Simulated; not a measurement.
Elastic constants of NbRh at 2 GPa (stress–strain coefficients): input and output

Theory: DFT PBEsol, scalar-relativistic, plane waves, PAW.

Launched with:
```bash
dft run input.yaml --threads 1 --pin off --max-ram 3072MiB --backend cpu --events-out ev --progress --plain --runs-dir out
```

Input (bare energies are in eV):
```yaml
crystal:
  lattice:
    - [2.8212150083, 0.0, 0.0]
    - [0.0, 2.8212150083, 0.0]
    - [0.0, 0.0, 3.8252369024]
  atoms:
    - { symbol: Nb, position: [0.0, 0.0, 0.0] }
    - { symbol: Rh, position: [0.5, 0.5, 0.5] }
basis:
  ecutwfc: 420
kpoints:
  mp_grid: { grid: [14, 14, 12] }
hamiltonian:
  xc: pbesol
scf:
  occupations: { method: fermi_dirac, width: 0.15 }
output:
  forces: true
  stress: true
  eigenvalues: true
elastic:
  mode: relaxed_ion
  amplitude: 0.005
```

From the output:
```
--- Elastic constants: 4 strain directions × 4 members + reference (group order 16) ---
  dense FFT box of the reference and of every strained cell: 20×20×27
  strains applied: 11, 33, 23, 12; error gains: componentwise 1.00 (the most a stress slope's error grows in a printed constant), spectral 1.41 (1 for all six strains in a standard setting)
  C = ∂σ_k/∂η_j (tension-positive GPa; Voigt order 11 22 33 23 13 12):
       401.809    135.553    194.904      0.000      0.000     -0.000
       135.553    401.809    194.904      0.000      0.000     -0.000
       194.912    194.912    401.871      0.000      0.000     -0.000
         0.000      0.000      0.000    120.116      0.000      0.000
         0.000      0.000      0.000      0.000    120.116      0.000
        -0.000     -0.000     -0.000      0.000      0.000     32.923
  reference stress σ⁰ (GPa):     -2.001     -2.001     -2.001     -0.000     -0.000     -0.000
  C* (energy form; C + prestress term) asymmetry max|C*_kj − C*_jk| = 7.673e-3 GPa — a small one proves nothing (zero by symmetry where the batch's group is 432, −43m or m−3m); a large one is finite-difference/SCF noise where every solve ...
  moduli (Voigt/Reuss/Hill, GPa): K = 250.69/249.29/249.99   G = 99.97/76.59/88.28   E = 236.95   ν = 0.342
  mechanically stable: yes (min eigenvalue of sym C = 32.92 GPa)
  strain η (Voigt 11):  stress-route row diagonal C_11 = 401.81 GPa, energy-path curvature d²(F+E_count+ΔE)/dδ²/Ω₀ = 401.79 GPa
    cells at ±δ against ±2δ: C11 401.90 and 402.18 GPa, apart by 0.07 % of the column's largest entry
         δ    σ_11 (GPa) F (eV) n_scf n_hpsi n_pw
    -1.000e-2      -6.2114      -10835.1035610       9  172334    606   relax 0 steps, max|allowed force component| 2.21e-28 eV/Å
    -5.000e-3      -4.0573      -10835.1084320       4  125216    609   relax 0 steps, max|allowed force component| 1.97e-31 eV/Å
     5.000e-3      -0.0382      -10835.1122627       4  125567    617   relax 0 steps, max|allowed force component| 6.11e-30 eV/Å
     1.000e-2       1.8322      -10835.1114011       7  146253    617   relax 0 steps, max|allowed force component| 6.51e-30 eV/Å
  strain η (Voigt 33):  stress-route row diagonal C_33 = 401.87 GPa, energy-path curvature d²(F+E_count+ΔE)/dδ²/Ω₀ = 401.84 GPa
    cells at ±δ against ±2δ: C23 194.94 and 195.03 GPa, apart by 0.02 % of the column's largest entry
         δ    σ_33 (GPa) F (eV) n_scf n_hpsi n_pw
    -1.000e-2      -6.1325      -10835.1036096       8   90471    617   relax 0 steps, max|allowed force component| 4.80e-29 eV/Å
    -5.000e-3      -4.0385      -10835.1084382       4   74415    617   relax 0 steps, max|allowed force component| 3.89e-28 eV/Å
     5.000e-3      -0.0195      -10835.1122569       4   72768    617   relax 0 steps, max|allowed force component| 4.76e-29 eV/Å
     1.000e-2       1.9069      -10835.1113557       7   77990    619   relax 0 steps, max|allowed force component| 4.80e-29 eV/Å
  strain η (Voigt 23):  stress-route row diagonal C_44 = 120.12 GPa, energy-path curvature d²(F+E_count+ΔE)/dδ²/Ω₀ = 121.11 GPa
    cells at ±δ against ±2δ: C44 120.12 and 120.13 GPa, apart by 0.01 % of the column's largest entry
         δ    σ_23 (GPa) F (eV) n_scf n_hpsi n_pw
    -1.000e-2      -1.2013      -10835.1101498       8  281664    609   relax 0 steps, max|allowed force component| 2.67e-28 eV/Å
    -5.000e-3      -0.6006      -10835.1110137       4  186974    613   relax 0 steps, max|allowed force component| 2.30e-28 eV/Å
     5.000e-3       0.6006      -10835.1110137       4  184658    613   relax 0 steps, max|allowed force component| 2.30e-28 eV/Å
     1.000e-2       1.2013      -10835.1101498       6  196754    609   relax 0 steps, max|allowed force component| 3.53e-28 eV/Å
  strain η (Voigt 12):  stress-route row diagonal C_66 = 32.92 GPa, energy-path curvature d²(F+E_count+ΔE)/dδ²/Ω₀ = 33.94 GPa
    cells at ±δ against ±2δ: C66 32.94 and 32.99 GPa, apart by 0.16 % of the column's largest entry
         δ    σ_12 (GPa) F (eV) n_scf n_hpsi n_pw
    -1.000e-2      -0.3299      -10835.1109757       7  137670    613   relax 0 steps, max|allowed force component| 1.03e-28 eV/Å
    -5.000e-3      -0.1647      -10835.1112198       3  107862    613   relax 0 steps, max|allowed force component| 1.55e-28 eV/Å
     5.000e-3       0.1647      -10835.1112198       3  106075    613   relax 0 steps, max|allowed force component| 2.07e-28 eV/Å
     1.000e-2       0.3299      -10835.1109757       6  120510    613   relax 0 steps, max|allowed force component| 5.05e-29 eV/Å
```

Time: 3.7 min on 1 thread of Arm Neoverse V1 (shared host), peak memory 0.62 GiB.

In a metal, frequencies and elastic constants depend on the k mesh and the smearing, soft modes and shear constants most.